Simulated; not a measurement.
**Notes on SrHI**

```yaml
crystal:
  lattice:
    - [4.34975, 0.00000, 0.00000]
    - [0.00000, 4.34975, 0.00000]
    - [0.00000, 0.00000, 8.40892]
  atoms:
    - { symbol: Sr, position: [0.00000, 0.50000, 0.20000] }
    - { symbol: Sr, position: [0.50000, 0.00000, 0.80000] }
    - { symbol: H, position: [0.00000, 0.00000, 0.00000] }
    - { symbol: H, position: [0.50000, 0.50000, 0.00000] }
    - { symbol: I, position: [0.00000, 0.50000, 0.70000] }
    - { symbol: I, position: [0.50000, 0.00000, 0.30000] }
```

The numbers come from plane-wave PAW DFT: PBE, no spin polarisation, 420 eV, 6×6×3 Γ-centred k points, fermi-dirac occupations (width 0.1 eV). Nothing was relaxed.

(1) Where is the largest force?

(2) Is it stable against the elements?

(3) Is there a gap, and of what kind?

(4) Is the cell too large or too small?

Origin: a database entry at a rescaled volume. Caveats: no spin-orbit coupling, which can shift this gap by tenths of an eV; atoms or cell far from equilibrium.

Answers

(1) The largest is on Sr1 (and as large on other atoms): 1.78 eV/Å, components (0.00, 0.00, -1.78). It makes 52° with the line to a nearest neighbour, H3 at 2.75 Å.

(2) -0.99 eV an atom against the elements' usual phases (free molecules for gases, crystals otherwise, with no correction for O₂ or N₂), so it is bound against them; other compounds may still compete. Relaxing would lower it.

(3) The gap is 2.17 eV, direct at the points sampled. A semilocal functional usually gives too small a gap.

(4) The pressure is 1.7 GPa (compression positive), so with the atoms held at these fractions the cell would first expand; the forces are large, so a full relaxation may end otherwise. The principal stresses -1.5, 3.3, 3.3 GPa differ, so its shape would change too.

Time and hardware: the run behind this (6 atoms in its input) took 37 s (wall time) on one thread (processor not recorded). The program was a development build.
